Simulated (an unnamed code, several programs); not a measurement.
A 10-atom cell of AlBO3 started from a crystallographic database, relaxed with r2SCAN in the unnamed code (plane waves, PAW): space group R-3c (No. 167), trigonal; conventional cell a = 4.465 Å, c = 13.752 Å, 7.91 Å³ an atom. Al is surrounded by 6 O at 1.92 Å; B is surrounded by 3 O at 1.38 Å; O is surrounded by 1 B at 1.38 Å and 2 Al at 1.92 Å. The cell was then scaled with its shape and fractional coordinates held, which makes it stiffer than a relaxed compression. Calculated for a static, non-magnetic cell.

```tsv
V (Å³/atom)	E (meV/atom)
7.438	26.62
7.676	6.34
7.913	0.00
8.388	21.81
```

Q: Pass a cubic E = c₀ + c₁u + c₂u² + c₃u³, with u = V − 7.854 Å³, through these points.

A: c₀ = 0.38, c₁ = -12.968, c₂ = 111.239, c₃ = -22.1173 (meV and Å³).

Q: Where is the minimum, and what bulk modulus follows?

A: dE/du = 0 at u = +0.059, so V₀ = 7.91 Å³. B = V₀ d²E/dV² = 7.91 × (2c₂ + 6c₃u) = 7.91 × 214.603 = 1698 meV/Å³, and 1 meV/Å³ is 0.16022 GPa: 272 GPa. A third-order Birch-Murnaghan fit to all five points gives 7.91 Å³ and 270 GPa.

Q: Predict the energy and the pressure at the withheld volume, 8.150 Å³.

A: With u = +0.296: E ≈ 5.71 meV and P = −dE/dV ≈ -7.54 GPa. The run gives 5.70 meV and, from its stress, -7.53 GPa.

Cost: 5 of the runs behind this (r2SCAN single point; inputs of 10 atoms) took 7.9 to 9 s of wall time each (median 8.4 s), on 2 threads of AMD EPYC 7R43 (Zen 3). Launch command: `dft run input.yaml --threads 2 --pin off --max-ram 3686MiB --backend cpu --events-out ev --progress --plain --runs-dir out`. The hosts were shared, and the unnamed code was a development build.
